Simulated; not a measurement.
A plane-wave DFT run (scalar-relativistic PAW potentials unless the input names others): input and command.

```yaml
crystal:
  lattice:
    - [0.0, 2.2408817251, 2.2408817251]
    - [2.2408817251, 0.0, 2.2408817251]
    - [2.2408817251, 2.2408817251, 0.0]
  atoms:
    - { symbol: Zn, position: [0.0, 0.0, 0.0] }
    - { symbol: O, position: [0.5, 0.5, 0.5] }
basis:
  ecutwfc: 420
kpoints:
  mp_grid: { grid: [14, 14, 14] }
hamiltonian:
  xc: pbe
scf:
  occupations: { method: gaussian, width: 5.0 }
  max_iter: 50
output:
  forces: true
  eigenvalues: true
  stress: true
```

```bash
dft run input.yaml --threads 1 --pin off --max-ram 1331MiB --backend cpu --events-out ev --progress --plain --runs-dir out
```

Abridged log:
```
Basis set: ecut = 420 eV, 459 PW (Γ), exchange–correlation on 48×48×48 points (8 copies of the dense FFT grid, shifted against one another)
Bands: 20, of which v1, the nominal top of the filled ones, is band 9 counted from 1 (8 counted from 0)
Symmetry: 48 space group operations
k-points: 104 of 2744
SCF iter   1: F=—  HF=-3889.047397 eV  |F-HF|=—  |Δ(HF+E_count)|=         —  Δρ=5.78e-2  dr2=3.71e-1  ethr=1.77e-3  ⟨swp⟩=4.0  Hψ=8748  notcnv=0
SCF iter   2: F=—  HF=-3889.002634 eV  |F-HF|=—  |Δ(HF+E_count)|=   4.48e-2  Δρ=3.01e-2  dr2=1.22e-1  ethr=1.77e-3  ⟨swp⟩=1.0  Hψ=2912  notcnv=0
SCF iter   3: F=—  HF=-3888.981620 eV  |F-HF|=—  |Δ(HF+E_count)|=   2.10e-2  Δρ=6.35e-3  dr2=5.37e-3  ethr=6.78e-4  ⟨swp⟩=1.0  Hψ=2079  notcnv=0
SCF iter   4: F=—  HF=-3888.979685 eV  |F-HF|=—  |Δ(HF+E_count)|=   1.93e-3  Δρ=8.11e-4  dr2=9.55e-5  ethr=2.99e-5  ⟨swp⟩=2.2  Hψ=2676  notcnv=0
SCF iter   5: F=—  HF=-3888.979778 eV  |F-HF|=—  |Δ(HF+E_count)|=   9.30e-5  Δρ=8.57e-5  dr2=1.32e-6  ethr=5.31e-7  ⟨swp⟩=2.4  Hψ=3118  notcnv=0
SCF iter   6: F=-3888.979774 eV  HF=-3888.979774 eV  |F-HF|=1.03e-9  |Δ(HF+E_count)|=   4.62e-6  Δρ=5.71e-6  dr2=3.70e-9  ethr=5.56e-10  ⟨swp⟩=5.4  Hψ=8517  notcnv=0
SCF 1 converged in 6 iterations: F = -3888.979774 eV  dr2 = 3.70e-9
SCF converged after 6 iterations
Free energy (F): -3888.979774 eV
Harris-Foulkes:  -3888.979774 eV  (|F-HF|=1.03e-9)
Internal energy: -3881.516709 eV  (E = F + TS)
E sigma→0 (E₀):  -3885.248241 eV
Entropy (-TS):   -7.463065 eV (-3731.532 meV/atom)
Fermi energy:    10.438368 eV
--- Forces (eV/Å), atoms counted from 1 ---
  atom   1  Zn     0.00000000     0.00000000     0.00000000
  atom   2  O      0.00000000     0.00000000     0.00000000
--- Stress (GPa, compression-positive) ---
       17.608241       0.000000       0.000000
        0.000000      17.608241       0.000000
        0.000000       0.000000      17.608241
  P = ⅓ Tr σ = 17.6082 GPa (176.082 kbar)
```

Find the fault.

The fault is a smearing of electronvolts (scf.occupations: {"method": "gaussian", "width": 0.05} → {"method": "gaussian", "width": 5.0}, the first being the value of the sound run). Setting it back cures it. The run converged all the same, with an energy at zero smearing 595 meV/atom above the reference's, pressure 17.61 GPa, largest force 0.000 eV/Å, no gap on the mesh, so convergence alone doesn't show that an input is right. A reference run from the same start on usual settings converged with pressure -13.51 GPa, largest force 0.000 eV/Å, gap on the mesh 0.32 eV.

Of two timed runs behind this (inputs of 2 atoms), the shorter took 2.9 s of wall time and the longer 3.4 s, on one thread (processor not recorded). Among them: PBE single point, 2.9 s. The program was a development build.
